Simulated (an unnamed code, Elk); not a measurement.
**Convergence of MgSe**

```
CELL_PARAMETERS angstrom
0.00000 2.72550 2.72550
2.72550 0.00000 2.72550
2.72550 2.72550 0.00000
ATOMIC_POSITIONS crystal
Mg 0.00000 0.00000 0.00000
Se 0.50000 0.50000 0.50000
```

Atoms are numbered in the order listed.

The cell is COD entry 9008673, as deposited and not checked against the literature; nothing was relaxed. It is an old determination, and later ones may differ.

Sphere radii of the base run: Mg 2.20, Se 2.40 bohr.

Computed with DFT, PBE, all-electron APW+lo, Dirac cores, scalar-relativistic bands (Elk 11.2.3 with local patches).

The runs use a Γ-centred 9×9×9 k mesh, Fermi–Dirac smearing of 0.0272 eV, R·Kmax = 8 on the mean sphere radius, lmax = 10, no spin polarisation; Elk's stock basis has no local orbital for empty d or f shells, so empty levels can lie too high; the unnamed code's LAPW agrees with Elk's plain run of this crystal within 0.15 eV in the gap (where the two part, Elk's levels and gaps are left out). One setting is then changed at a time.

```tsv
core and inner sphere	free energy less the base's (meV/atom)	gap on the mesh (eV)	Mg1 1s below the valence-band top (eV)	charge in the sphere of Mg1 (e)	loops	basis size at Γ
as above (base)	0.0	1.952	1255.09	10.431	17	212
lmaxi = 2	0.0	1.952	1255.09	10.431	17	212
Se 3d moved into the core	?	1.953	1255.08	10.432	17	202
```

Question: Give the missing entry: row "Se 3d moved into the core", column "free energy less the base's (meV/atom)".

Answer: -13.1.

Wall-clock times with 2 atoms in the input: unnamed code, 12 s, on one thread of AMD EPYC 9R45 (Zen 5) or Arm Neoverse V1 (where recorded). Each time covers all that its run computed. Some hosts were shared, so the times are rough. The unnamed code was a development build.
